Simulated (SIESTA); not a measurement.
## BiS in SIESTA: the effect of strain zz

Slab: BiS, a slab with vacuum.

```
Bi S
1.0
     2.84711   -2.80452    0.00000
     2.84711    2.80452    0.00000
    -1.65829    0.00000   10.48822
Bi S
2 2
Direct
  0.81083 0.81083 0.65729
  0.18918 0.18918 0.34271
  0.26639 0.26639 0.61440
  0.73361 0.73361 0.38560
```

The cell isn't the ideal one: cell strained along z.

Alike in all runs:

| Item | Value |
| --- | --- |
| Program | SIESTA 5.4.2 |
| Task | band structure |
| Functional | PBEsol |
| Potentials or basis | PseudoDojo 0.4 standard (PBEsol files) |
| Basis | DZP (energy shift 0.003 Ry; two zetas on semicore shells) |
| Grid cutoff | 500 Ry |
| Energy shift | 0.003 Ry |
| k mesh | 7 × 7 × 3 |
| Occupations | fermi-dirac, width 0.05 eV |
| Spin | no spin polarisation |

```tsv
strain zz	largest force (eV/Å)
-0.04	0.38
-0.02	0.23
0	?
0.02	0.23
0.04	0.27
```

Problem. What does the run with strain zz 0 give?

Solution. Largest force 0.19 eV/Å.

Worked out: A parabola through the other rows of the largest force, of slope -1.1 eV/Å per unit of strain zz there, gives 0.20 eV/Å, against the run's 0.19.

Runs at the PBE level aren't shown here.

Time and hardware: 5 timed runs behind this (PBEsol band structure; inputs of 4 atoms) needed 33 to 36 s of wall time each (median 35 s), on one thread of Arm Neoverse V1. Launch command of the longest: `siesta < BiS.fdf > BiS.out 2>&1`. The hosts were shared, so the times are rough.
